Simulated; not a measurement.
**Energy landscape near a NbN structure**

Computed with an electronic-structure code, DFT PBEsol, scalar-relativistic, plane waves, PAW.

Settings: cutoff 420 eV, Γ-centred mesh 18×18×16 on the computed 2-atom cell, Gaussian smearing of 0.10 eV; no spin polarisation.

Reference cell:

```yaml
crystal:
  lattice:
    - [2.94000, 0.00000, 0.00000]
    - [-1.47000, 2.54611, 0.00000]
    - [0.00000, 0.00000, 2.79000]
  atoms:
    - { symbol: Nb, position: [0.00000, 0.00000, 0.50000] }
    - { symbol: N, position: [0.66667, 0.33333, 0.00000] }
```

Each variant moves atoms of this cell by the vectors given, if any (Å), and then applies a symmetric strain (tensor components, Cartesian axes). The reference cell isn't relaxed at this level. Energies are per atom at zero smearing, counted from the lowest variant. Pressure is positive in compression.

1. strain (xx yy zz yz xz xy, %) 3.88 3.88 0.88 0.00 0.00 0.00
2. strain (xx yy zz yz xz xy, %) 0.14 0.14 -2.86 0.00 0.00 0.00
3. strain (xx yy zz yz xz xy, %) -2.69 -2.69 -1.19 0.00 0.00 0.00

```
result  ΔE (meV/atom) P (GPa)
     A            1.8   -17.13
     B           18.4    35.70
     C            0.0    19.80
```

**Question.** Which variant gave which result?

**Answer.** A is 1, B is 3, C is 2. The pressure falls as the cell grows: from the smallest volume to the largest the variants are 3, 2, 1.

Cost: 3 timed runs behind this (PBEsol single point; inputs of 2 atoms) took 12 to 23 s of wall time each, on one thread (processor not recorded). Launch command: `dft run input.yaml --threads 1 --pin off --max-ram 1331MiB --backend cpu --events-out ev --progress --plain --runs-dir out`. The program was a development build.
